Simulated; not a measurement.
## ScCuO2: reading a single point

```xyz
8
Lattice="3.1899 0.0000 0.0000 -1.5950 2.7626 0.0000 0.0000 0.0000 11.3148" Properties=species:S:1:pos:R:3 pbc="T T T"
Cu   -0.0002    1.8419    2.8287
Cu    1.5948    0.9208    8.4861
Sc    0.0000    0.0000    0.0000
Sc    0.0000    0.0000    5.6574
O    -0.0002    1.8419    1.0119
O     1.5948    0.9208    6.6693
O    -0.0002    1.8419    4.6455
O     1.5949    0.9211   10.3029
```

Level: r2SCAN, no spin polarisation; 500 eV; 9×9×3 Γ-centred mesh; fermi-dirac occupations (width 0.0198 eV); the program, fixed geometry.

Problem. Which orbitals make up the band edges?

Solution. Within 0.7 eV of the edges, the states project mainly on Cu d (72 %) and O p (18 %) below the gap and on Sc d (49 %) and Cu s (15 %) above it.

Problem. Give the Bader charges.

Solution. Bader charges in e: Sc +2.09, Cu +0.58, O -1.34. In the mean Sc gives up most and O takes most.

Problem. Metal or insulator? Give the gap.

Solution. The gap is 2.58 eV, direct at the points sampled.

Problem. Is the cell too large or too small?

Solution. The pressure is 3.0 GPa (compression positive), so with the atoms held at these fractions the cell would first expand.

Origin: a database entry at a rescaled volume.

The run behind this (8 atoms in its input) needed 84 s of wall time on one thread (processor not recorded). The program was a development build.
